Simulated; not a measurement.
## What moves the field gradients of CaAl2SiO6?

Cell of run 1: a Materials Project structure (computed, not necessarily an observed phase).

```cif
data_CaAl2SiO6
_symmetry_space_group_name_H-M 'Cc'
_symmetry_Int_Tables_number 9
_cell_length_a 9.7516
_cell_length_b 8.7187
_cell_length_c 5.3247
_cell_angle_alpha 90.000
_cell_angle_beta 106.029
_cell_angle_gamma 90.000
loop_
_atom_site_label
_atom_site_type_symbol
_atom_site_symmetry_multiplicity
_atom_site_Wyckoff_symbol
_atom_site_fract_x
_atom_site_fract_y
_atom_site_fract_z
Ca Ca 4 a 0.4900 0.1866 0.2409
Al3 Al 4 a 0.2888 0.9017 0.2085
Al5 Al 4 a 0.5008 0.5903 0.2613
Si Si 4 a 0.7147 0.9041 0.2837
O9 O 4 a 0.0985 0.9266 0.1229
O10 O 4 a 0.3658 0.7237 0.3201
O11 O 4 a 0.3646 0.9748 0.9724
O12 O 4 a 0.8895 0.9104 0.3750
O13 O 4 a 0.6327 0.7431 0.2025
O14 O 4 a 0.6546 0.9886 0.5130
```

One atom of each set is listed; the run and its k-mesh use a cell of 20 atoms with edges of 6.54, 6.54, 5.32 Å.

All runs are DFT with the program (plane waves and PAW, scalar-relativistic unless spin–orbit coupling is named, Γ-centred meshes, Fermi–Dirac smearing where given) in this cell.

Run 1: PBE, atoms as given; 420 eV, 4×4×5 k-points, smearing 0.02 eV.
Run 2: r2SCAN, atoms as given; 500 eV, 4×4×5 k-points, smearing 0.02 eV.
Run 3: PBE, gradients read without the response of the cores, atoms as given; 420 eV, 4×4×5 k-points, smearing 0.02 eV.
Run 4: PBE, atoms as given; 300 eV, 4×4×5 k-points, smearing 0.02 eV; this cutoff lies below the one recommended for these PAW files.

(1) What does each run give, and what moves the gradients most?

Results:

(1) 

| run | Si V_zz (η) | O10 V_zz (η) | O13 V_zz (η) | O14 V_zz (η) |
| --- | --- | --- | --- | --- |
| 1 | -3.96 (0.29) | 4.68 (0.25) | 7.33 (0.25) | 8.95 (0.15) |
| 2 | -3.99 (0.30) | 4.64 (0.21) | 7.32 (0.24) | 8.97 (0.17) |
| 3 | -3.65 (0.32) | 4.82 (0.25) | 7.56 (0.24) | 9.22 (0.15) |
| 4 | -4.00 (0.29) | 4.40 (0.26) | 7.03 (0.24) | 8.49 (0.15) |

V_zz in 10²¹ V/m²; 4 of the 10 sets of like atoms are followed. Against run 1, the gradient tensors on these sites move by at most 0.20 in run 2 (O10), 0.31 in run 3 (Si), 0.46 in run 4 (O14). Taken one at a time, the cutoff moves the tensors on these sites by up to 0.46 (largest principal value of the change, on O14), the response of the cores by 0.31 (Si), the functional (r2SCAN with its higher cutoff) by 0.20 (O10).

In run 2 the atoms aren't at the calculated equilibrium (largest force 0.39 eV/Å). The cell isn't the equilibrium one in run 2 (calculated pressure -6 GPa), and the entry's cell may itself be off.

Cost: 4 timed runs behind this (inputs of 20 atoms) took 42 s to 1.7 min of wall time each, on one thread of Intel Xeon Platinum 8259CL (Skylake/Cascade Lake). Launch command: `dft run input.yaml --threads 1 --pin off --max-ram 2560MiB --backend cpu --events-out ev --progress --plain --runs-dir out`. The hosts were shared with other jobs. The program was a development build.
